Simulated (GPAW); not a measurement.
## SiO2 in GPAW: the effect of functional

SiO2:

```
CELL_PARAMETERS angstrom
5.06109 0.00000 0.00000
-2.53054 4.38303 0.00000
0.00000 0.00000 5.54050
ATOMIC_POSITIONS crystal
Si 0.50000 0.00000 0.00000
Si 0.50000 0.50000 0.33333
Si 0.00000 0.50000 0.66667
O 0.41726 0.20863 0.16667
O 0.79137 0.20863 0.83333
O 0.20863 0.41726 0.50000
O 0.58274 0.79137 0.16667
O 0.20863 0.79137 0.83333
O 0.79137 0.58274 0.50000
```

The cell comes from a database or a generator and needn't be the stable form of this composition.

Alike in all runs:

* Program: GPAW 26.7.0
* Task: second-harmonic response
* Cutoff: 650 eV
* Basis: pw
* k mesh: 4 × 4 × 3
* Occupations: fermi-dirac, width 0.001 eV
* Spin: no spin polarisation

```csv
functional,potentials or basis,gap on the mesh (eV)
AM05,PAW data sets generated in the run's folder for this functional,?
PBEsol,PAW data sets generated in the run's folder for this functional,5.66
RPBE,the program's PAW data sets (release 1.2.1) made for this functional,5.99
```

What does the run with functional AM05 give?

gap on the mesh 5.85 eV.

Caveats: independent particles: no local fields, no excitons, no shift of the gap; the long-wavelength limit can be off by a per cent or two.

A k mesh can miss the band edges.

Runs at the PBE level aren't shown here.

Cost: 3 timed runs behind this (inputs of 9 atoms) took 18 min of wall time each, on one thread of Arm Neoverse V1. The hosts were shared, so the times are rough.
